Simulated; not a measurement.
H₄SO₅ — field gradients at the nuclei

The cell is a computed structure from the Materials Project (it need not be an observed phase), atoms as given.

Space group P2_12_12_1 (No. 19); a = 6.9120, b = 6.9689, c = 7.8612 Å.

```
site  Wyckoff  site symmetry       x       y       z
  H1       4a              1  0.6490  0.6008  0.1539
  H5       4a              1  0.1593  0.4866  0.4511
  H9       4a              1  0.3044  0.6182  0.3310
 H13       4a              1  0.3834  0.5368  0.5197
   S       4a              1  0.8316  0.4239  0.2999
 O21       4a              1  0.9283  0.4615  0.4623
 O25       4a              1  0.7017  0.2595  0.3122
 O29       4a              1  0.9660  0.4061  0.1604
 O33       4a              1  0.7050  0.6056  0.2712
 O37       4a              1  0.2981  0.5106  0.4196
```

One atom of each set is listed.

The numbers come from a DFT calculation (r2SCAN, plane waves and PAW, scalar-relativistic, 500 eV cutoff, Γ-centred 3×3×3 k-points, Fermi–Dirac smearing 0.02 eV).

C_Q = eQV_zz/h, which is 24.18 MHz for Q = 1 b and V_zz = 10²¹ V/m²; η = (V_xx − V_yy)/V_zz. ν_Q = 3|C_Q|/[2I(2I − 1)].

H-2: I = 1, Q = 2.858 mb; ³³S: I = 3/2, Q = -69.40 mb; ¹⁷O: I = 5/2, Q = -25.58 mb. Q values from Pyykkö, Mol. Phys. 116, 1328 (2018).

(1) What field gradients does the calculation give at each kind of site?

Answers

(1) 

```csv
site,atoms,first shell,C_Q (MHz),η,ν_Q (MHz)
H1,4,1 O at 1.00 Å; also 1 O at 1.66 Å,0.192,0.14,0.289
H5,4,1 O at 1.00 Å; also 1 O at 1.61 Å,0.176,0.17,0.264
H9,4,1 O at 1.02 Å; also 1 O at 1.50 Å,0.138,0.17,0.207
H13,4,1 O at 1.00 Å; also 1 O at 1.57 Å,0.186,0.15,0.280
S,4,4 O at 1.44–1.56 Å,-6.24,0.19,3.12
O21,4,1 S at 1.46 Å; also 2 H at 1.61–1.66 Å,-8.30,0.19,1.24
O25,4,1 S at 1.46 Å; also 1 H at 1.50 Å,-8.11,0.12,1.22
O29,4,1 S at 1.44 Å; also 1 H at 1.57 Å,-8.26,0.05,1.24
O33,4,"1 H at 1.00 Å, 1 S at 1.56 Å, angle 109°",-9.23,0.92,1.38
O37,4,3 H at 1.00–1.02 Å,8.71,0.11,1.31
```

At H1, H5, H9 and H13 V_zz points along its bond to O (within 3°) in each case. At O21, O25 and O29 V_zz points along its bond to S (within 5°) in each case. At O37 V_zz stands upright on the plane through its three neighbours (within 2°).

The largest force is 0.3 eV/Å, so the atoms aren't at the calculated equilibrium and relaxing them would move these values.

The run took 2.3 min of wall time (2.3 min of CPU time) and 1.3 GiB at its peak, on 1 thread of Arm Neoverse V1 (aarch64; 8 cores open to the job, memory cap 2.5 GiB, no GPU), a shared host with a load of 0.9 a core.
